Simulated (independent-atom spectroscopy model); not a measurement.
Calculated for a thin film: kinematic factor at the mean atomic weight, Rutherford cross section in the laboratory frame with L'Ecuyer screening, area = atoms × cross section. Energy loss, isotope splitting and nuclear resonances are left out, resolution is ideal, and atoms about as light as the ion give no peak. Conditions: 2 MeV ⁴He ions, scattering angle 120°.

Problem. Which composition gives this spectrum?

```csv
energy (keV),relative intensity
1179,3.3
1372,14.1
1840,100.0
```

In this model the signal per atom, relative to the largest, is 0.0328 for the peak at 1179, 0.0706 for the peak at 1372, 1.00 for the peak at 1840.

A. Na₂NdS₃
B. Na₂Nd₂S
C. NaNdS₂
D. Na₂NdS₂

Solution. C. Assignments: 1179 Na, 1372 S, 1840 Nd. Intensity over signal per atom gives Na 3.3/0.0328 ≈ 100, S 14.1/0.0706 ≈ 200, Nd 100.0/1.00 ≈ 100, in the ratio 1 : 2 : 1.
